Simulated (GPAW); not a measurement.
Runs of GPAW 26.7.0 on CdS (Greenockite). It takes space group P6_3mc (No. 186, hexagonal). Conventional cell: a = 4.150 Å, b = 4.150 Å, c = 6.737 Å, α = 90.00°, β = 90.00°, γ = 120.00°. Around Cd (site symmetry 3m) lie 4 S at 2.53 to 2.54 Å. Around S (site symmetry 3m) lie 4 Cd at 2.53 to 2.54 Å. 

```tsv
task	level	potentials or basis	cell	k mesh	cutoff (eV)	smearing	optimizer	fmax	max steps	mesh quality	gap on the mesh (eV)	pressure (GPa)	relaxed volume (Å³/atom)	largest force (eV/Å)
relaxation of cell and atoms	PW91+D3(BJ)	PAW data sets generated in the run's folder for this functional, pw	relaxed	5 × 5 × 3	600	fermi-dirac 0.05 eV	LBFGS	0.02 eV/Å	40	not flagged	1.13	0.1	25.18	-
electron localisation function	AM05	PAW data sets generated in the run's folder for this functional, pw	as given	4 × 4 × 2	510	fermi-dirac 0.01 eV	-	-	-	coarse	(a)	-0.8	-	0.05
single point	PBEsol	PAW data sets generated in the run's folder for this functional, pw	as given	7 × 7 × 4	600	fermi-dirac 0.05 eV	-	-	-	not flagged	1.04	-1.2	-	(c)
relaxation of cell and atoms	RPBE+D3(BJ)	the program's PAW data sets (release 1.2.1) made for this functional, pw	relaxed	5 × 5 × 3	600	fermi-dirac 0.05 eV	BFGS	0.05 eV/Å	60	not flagged	1.54	0.0	(b)	0.02
```

Alike in all rows: no spin polarisation.

Question: Fill in the values left out.

Answer: (a) 1.16; (b) 23.23; (c) 0.07.

Caveats: some runs use coarse meshes; an odd mesh through Γ misses points on the zone boundary, where band edges often lie (some runs); the real-space grid changes only in steps as the cell moves (some runs); the cutoff is short for stress and forces, so pressures can be off by a GPa or more (some runs).

A k mesh can miss the band edges, and the runs leave out spin-orbit coupling on Cd.

Not every run made on this cell is shown here.

Cost: 4 timed runs behind this (inputs of 4 atoms) took 15 to 96 s of wall time each, on one thread of various Arm Neoverse and Intel Xeon processors. Of these: PW91+D3(BJ) cell relaxation, 47 s; PBEsol single point, 55 s; RPBE+D3(BJ) cell relaxation, 96 s. This isn't a like-for-like benchmark. The hosts were shared, so the times are rough.
